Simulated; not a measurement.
Take a crystal in which Li has been replaced by K on all its sites, with the cell rescaled by a rough guess (in some cases also distorted within its space group) and nothing relaxed:

```xyz
4
Lattice="0.0000 4.2937 4.2937 4.2937 0.0000 4.2937 4.2937 4.2937 0.0000" Properties=species:S:1:pos:R:3 pbc="T T T"
K     4.2937    4.2937    4.2937
K     2.1469    2.1469    2.1469
K     6.4406    6.4406    6.4406
Sb    0.0000    0.0000    0.0000
```

Computed with DFT PBE, scalar-relativistic, plane waves, PAW.

Plane waves to 420 eV, a k mesh through Γ of 6×6×6 on the computed 4-atom cell and Gaussian smearing (0.02 eV); no spin polarisation.

Question: What pressure does the cell carry?

Answer: The pressure is -0.1 GPa (positive in compression), so the cell would hardly change its volume.

Question: Is it a metal on this mesh?

Answer: No: the gap is 0.63 eV, the least direct gap 0.63 eV.

Question: What is its energy against the elements in their standard states?

Answer: -0.391 eV/atom at this unrelaxed geometry, with the elements in the same functional.

Spin-orbit coupling is left out, which matters for the bands of heavy elements.

Run times: 3 timed runs behind this took 1 to 18 s of wall time each, on one thread (processor not recorded). Among them: PBE single point, 1 s. The program was a development build.
